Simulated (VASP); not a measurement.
FeI2:

```
I Fe
1.0
     4.04000    0.00000    0.00000
    -2.02000    3.49874    0.00000
     0.00000    0.00000    6.75000
I Fe
2 1
Direct
  0.66667 0.33333 0.75000
  0.33333 0.66667 0.25000
  0.00000 0.00000 0.00000
```

Program: VASP 6.6.1. Alike in all runs: potentials or basis VASP PAW PBE potentials, release 64 (I, Fe); cell as given; cutoff (eV) 520. Hardware: 1 thread of Intel(R) Xeon(R) 6975P-C (Granite Rapids), with other jobs on the host.

Order these runs on this cell by their wall time, lowest first.
A. task band structure; level PBEsol; spin collinear, ferromagnetic start; k mesh 8 × 8 × 4; smearing fermi-dirac 0.05 eV; further INCAR settings ALGO = Normal; EDIFF = 1e-06
B. task single point; level PBE; spin collinear, ferromagnetic start; k mesh 8 × 8 × 4; smearing gaussian 0.011 eV; further INCAR settings ALGO = Fast; EDIFF = 1e-06
C. task band structure; level PBE; spin collinear, ferromagnetic start, SOC; k mesh 6 × 6 × 3; smearing fermi-dirac 0.05 eV; further INCAR settings ALGO = Normal; EDIFF = 1e-07

B (61 s), A (120 s), C (850 s).
